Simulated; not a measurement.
The cell is COD entry 1527931, as deposited and not checked against the literature; nothing was relaxed.

TiZn3: DFT, PBE, all-electron PAW with datasets made for the crystal, scalar-relativistic.

Command: `dft run input.yaml --threads 1 --pin off --max-ram 4096MiB --backend cpu --events-out ev --progress --plain --runs-dir out` The run took 19 s on 1 thread of Intel(R) Xeon(R) Platinum 8488C (Sapphire Rapids), with other jobs on the host, peak memory 0.58 GiB.

```yaml
crystal:
  lattice:
    - [3.9322, 0.0, 0.0]
    - [0.0, 3.9322, 0.0]
    - [0.0, 0.0, 3.9322]
  atoms:
    - { symbol: Ti, position: [0.0, 0.0, 0.0] }
    - { symbol: Zn, position: [0.0, 0.5, 0.5] }
    - { symbol: Zn, position: [0.5, 0.0, 0.5] }
    - { symbol: Zn, position: [0.5, 0.5, 0.0] }
kpoints:
  mp_grid: { grid: [9, 9, 9] }
  band_path:
    path:
      - [0.0, 0.0, 0.0]
      - [0.0, 0.5, 0.0]
      - [0.5, 0.5, 0.0]
      - [0.0, 0.0, 0.0]
      - [0.5, 0.5, 0.5]
      - [0.0, 0.5, 0.0]
      - [0.5, 0.5, 0.5]
      - [0.5, 0.5, 0.0]
    npoints: 8
scf:
  occupations: { method: fermi_dirac, width: 0.05 }
hamiltonian:
  xc: pbe
  pseudopotentials: { kind: all_electron, datasets: crystal }
output:
  forces: true
  stress: true
  eigenvalues: true
  efg: { contact_densities: true }
```

Output:

```
hamiltonian.pseudopotentials.datasets: crystal makes datasets for this crystal and solves the spheres of its atoms anew in each pass: cutoff 240.0 eV, the density's 960.0 eV; for an error of 0.50 meV an atom under PBE, 2.0 meV for the cell; an energy difference from a run of another recipe may be off by several times the error for the cell, under r2SCAN by more, where some 0.1 meV an atom stays at smaller errors; Ti in spheres of 1.376 Å, 4 of its electrons in bands, 8 on its site; Zn in spheres of 1.376 Å, 12 of its electrons in bands; only band paths and densities of states list, in semicore columns, the levels of the semicore shells that are solved separately: 3s of Ti, 3p of Ti
band count auto-derived: 25 (N_el = 40.0; filled up to band 20; 24 by the electrons, moments and atoms)
Engine: dft
Pseudopotentials: kind: all_electron
Pseudopotential: Ti, paw, valence charge 12, recommended cutoff 240 eV (normal), Koelling and Harmon's equation, gaussian nucleus
Pseudopotential: Zn, paw, valence charge 12, recommended cutoff 240 eV (normal), Koelling and Harmon's equation, gaussian nucleus
Functional definition: PBE
  parameter kappa = 0.804
  parameter beta = 0.06672455060314922
  exchange = pbe_x(kappa = kappa, mu = beta*pi^2/3)
  correlation = pbe_c(beta = beta)
Crystal: 4 atoms, lattice volume = 60.800 Å³
Basis set: ecut = 240 eV, 485 PW (Γ), exchange–correlation on 40×40×40 points (8 copies of the dense FFT grid, shifted against one another)
Bands: 25, of which v1, the nominal top of the filled ones, is band 20 counted from 1 (19 counted from 0)
Symmetry: 48 space group operations
Space group: Pm-3m (ITA 221), of the structure as read, at distance tolerance 3.9e-5 Å
k-points: 35 of 729
Non-local potential: Ti, projectors of the file, l = 0: 1, l = 1: 1, l = 2: 2
Non-local potential: Zn, projectors of the file, l = 0: 1, l = 1: 1, l = 2: 2
PAW form: soft (Blöchl's): semilocal exchange-correlation on the pseudo side does not see the compensation charge
PAW one-centre angular grid: Ti, 590 points (default); XC on its mesh's 1951 points in the sphere
PAW one-centre angular grid: Zn, 590 points (default); XC on its mesh's 1925 points in the sphere
Initial density: superposition of atomic densities (neutral atoms: chi_scale 0, normalization atom)
Initial wavefunctions: pseudopotential atomic-orbital guess
Functional: x = pbe(κ = 0.804, μ = 0.2195149727645171), c = pbe(β = 0.06672455060314922)
iter 1 solved again at ethr=8.03e-3 eV; its pass at ethr=1.00e-1 eV (dr2=3.21e0 eV) is discarded
SCF iter   1: F=—  HF=-169853.902398 eV  |F-HF|=—  |Δ(HF+E_count)|=         —  Δρ=5.35e-2  dr2=3.01e0  ethr=8.03e-3  ⟨swp⟩=2.1  Hψ=4375  notcnv=0
preconditioner: auto → Kerker (q_TF=auto, 2.544 Å⁻¹)  [metal: Δε(μ)=0.008 eV  Ē_g=6.873 eV  σ=0.050 eV  W_gap=0.04  n_scr=18 (ndim 8)  ℏωp=30.1 eV  f_vac=0.000  D(μ)=3.56/eV (n_scr^D=32)]
SCF iter   2: F=—  HF=-169853.384708 eV  |F-HF|=—  |Δ(HF+E_count)|=   5.18e-1  Δρ=2.16e-2  dr2=4.06e-1  ethr=7.52e-3  ⟨swp⟩=3.0  Hψ=1871  notcnv=0  defer=1
SCF iter   3: F=—  HF=-169853.279643 eV  |F-HF|=—  |Δ(HF+E_count)|=   1.05e-1  Δρ=1.89e-2  dr2=3.46e-1  ethr=1.01e-3  ⟨swp⟩=3.0  Hψ=1907  notcnv=0
iter 4 solved again at ethr=4.29e-5 eV; its pass at ethr=8.65e-4 eV (dr2=1.72e-2 eV) is discarded
SCF iter   4: F=—  HF=-169853.188115 eV  |F-HF|=—  |Δ(HF+E_count)|=   9.15e-2  Δρ=4.62e-3  dr2=1.75e-2  ethr=4.29e-5  ⟨swp⟩=2.8  Hψ=3739  notcnv=0  defer=1
SCF iter   5: F=—  HF=-169853.187549 eV  |F-HF|=—  |Δ(HF+E_count)|=   5.65e-4  Δρ=1.33e-3  dr2=2.23e-3  ethr=4.29e-5  ⟨swp⟩=3.2  Hψ=1988  notcnv=0  defer=1
SCF iter   6: F=—  HF=-169853.191132 eV  |F-HF|=—  |Δ(HF+E_count)|=   3.58e-3  Δρ=4.76e-4  dr2=1.35e-4  ethr=5.58e-6  ⟨swp⟩=3.0  Hψ=2116  notcnv=0
SCF iter   7: F=—  HF=-169853.191156 eV  |F-HF|=—  |Δ(HF+E_count)|=   2.40e-5  Δρ=1.63e-4  dr2=4.23e-5  ethr=3.38e-7  ⟨swp⟩=3.0  Hψ=2181  notcnv=0
SCF iter   8: F=—  HF=-169853.191127 eV  |F-HF|=—  |Δ(HF+E_count)|=   2.87e-5  Δρ=9.20e-5  dr2=6.36e-6  ethr=1.06e-7  ⟨swp⟩=3.0  Hψ=2242  notcnv=0
SCF iter   9: F=—  HF=-169853.191125 eV  |F-HF|=—  |Δ(HF+E_count)|=   1.76e-6  Δρ=6.75e-5  dr2=3.53e-6  ethr=1.59e-8  ⟨swp⟩=3.8  Hψ=2340  notcnv=0
SCF iter  10: F=-169853.191125 eV  HF=-169853.191125 eV  |F-HF|=4.89e-8  |Δ(HF+E_count)|=   7.47e-7  Δρ=1.18e-5  dr2=8.72e-8  ethr=8.82e-9  ⟨swp⟩=3.8  Hψ=1750  notcnv=0
SCF 1 converged in 10 iterations: F = -169853.191125 eV  dr2 = 8.72e-8
  Residual-converged pass: ⟨swp⟩=4.6  Hψ=2564  notcnv=0  max |occ|·‖R‖ = 6.4e-6 eV (tolerance 6.7e-6 eV)  dr2=8.90e-8  dr2_onsite=6.59e-8  max |Δocc| = 4.0e-9
  greatest PAW one-centre occupation: 0.984 electrons in one spin orbital (limit 2), on the Zn atom at site 3 (counted from 0), in its partial waves of l = 2
NSCF: frozen V_eff on 57 k-points
SCF converged after 10 iterations
Free energy (F): -169853.191125 eV
Harris-Foulkes:  -169853.191125 eV  (|F-HF|=4.89e-8)
Internal energy: -169853.163102 eV  (E = F + TS)
E sigma→0 (E₀):  -169853.177113 eV
Entropy (-TS):   -0.028023 eV (-7.006 meV/atom)
Past the cutoff: the bands carry plane waves up to 1.75 times it, of which those up to 1.5 times it add -0.000400 eV an atom, each by itself; the spheres take 0.000297 eV an atom off the energy for waves past 1.75 times it
By the cutoff:   a pressure is off by up to 0.008 GPa (1.2 times the spheres' own share and the shells' term, over an atom's volume, and 0.004 GPa: a bound that held against runs at twice the plane waves)
Past the cutoffs: a stress includes 0.0022 GPa for waves and charges beyond them, in addition to the slope of what the spheres take
In the spheres:  the bands' charges fall short by 2.9e-6 e at most (sound up to 1e-3), those of shells solved beside the bands by 1.6e-6 e (sound up to 5e-4)
Fermi energy:    13.933344 eV
--- Per-component energies (eV) ---
  The terms above E_closure are by the made datasets' own strengths, without shells solved beside the bands.
--- Forces (eV/Å), atoms counted from 1 ---
  atom   1  Ti    -0.00000000    -0.00000000    -0.00000000
  atom   2  Zn     0.00000000    -0.00000000     0.00000000
  atom   3  Zn     0.00000000    -0.00000000     0.00000000
  atom   4  Zn     0.00000000    -0.00000000    -0.00000000
  max |Σ_I F_I| component: 2.60e-29 eV/Å
--- Stress (GPa, compression-positive) ---
       -0.780117       0.000000       0.000000
        0.000000      -0.780117       0.000000
        0.000000       0.000000      -0.780117
  P = ⅓ Tr σ = -0.7801 GPa (-7.801 kbar)
  It holds what live shells' own plane waves past their cutoff add
--- PAW observables at the nuclei: V_zz in 10²¹ V/m², potentials from the cell's mean, atoms counted from 1 ---
  atom   1  Ti V_zz =    -0.000000   η = 0.0000   by run symmetry: forbidden
            electrostatic potential = -2531.013244 V   contact ρ = 56828.597534 e/Å³
  atom   2  Zn V_zz =    +3.983367   η = 0.0000   by run symmetry: allowed
            electrostatic potential = -3947.189530 V   contact ρ = 166693.598971 e/Å³
  atom   3  Zn V_zz =    +3.983367   η = 0.0000   by run symmetry: allowed
            electrostatic potential = -3947.189530 V   contact ρ = 166693.598973 e/Å³
  atom   4  Zn V_zz =    +3.983367   η = 0.0000   by run symmetry: allowed
            electrostatic potential = -3947.189529 V   contact ρ = 166693.598970 e/Å³
--- Band table (eV; the first three rows and the last of 35) ---
  k-point 0: bands = ["4.7585", "6.3679", "6.5177", "6.5177", "6.5177", "6.5653", "6.5653", "7.1883", "7.1883", "7.1883", "7.4486", "7.4486", "7.6443", "7.7141", "7.7141", "7.7141", "13.2050", "13.2050", "14.1908", "14.1908", "14.1908", "15.4205", "15.4205"]
  k-point 1: bands = ["4.8846", "6.3968", "6.5311", "6.5422", "6.5422", "6.5817", "6.6015", "7.1761", "7.1921", "7.1921", "7.4296", "7.4496", "7.6266", "7.6670", "7.6670", "7.7141", "12.3754", "13.2384", "14.0845", "14.0845", "14.5309", "15.4192", "15.6343"]
  k-point 2: bands = ["5.2517", "6.4773", "6.5678", "6.6143", "6.6143", "6.6273", "6.7011", "7.1425", "7.1989", "7.1989", "7.3789", "7.4507", "7.5421", "7.5421", "7.5763", "7.7142", "10.9669", "13.3324", "13.8721", "13.8721", "14.9109", "15.4158", "16.1808"]
  k-point 34: bands = ["6.4316", "6.4612", "6.4612", "6.5164", "6.9687", "6.9687", "6.9912", "7.1805", "7.2132", "7.2132", "7.2972", "7.2972", "7.6141", "7.6141", "7.6497", "10.4905", "11.4871", "11.4871", "12.0937", "12.6732", "12.6732", "12.9421", "15.8227"]
```
